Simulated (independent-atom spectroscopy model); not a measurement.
BaNi₂As₂: ion backscattering

Material: BaNi₂As₂, density 6.665 g/cm³ (from a DFT-relaxed cell). Simulated ion backscattering from a thin film (Rutherford cross sections with L'Ecuyer screening, mean atomic weights, no energy loss or resonances); ideal resolution, and atoms about as light as the ion give no peak.

Conditions: 2 MeV ⁴He ions, scattering angle 165°.

```csv
energy (keV),assignment,relative intensity,kinematic factor,cross section (b/sr)
1529,Ni,50.0,0.7645,1.04
1621,As,69.6,0.8104,1.44
1783,Ba,100.0,0.8917,4.15
```
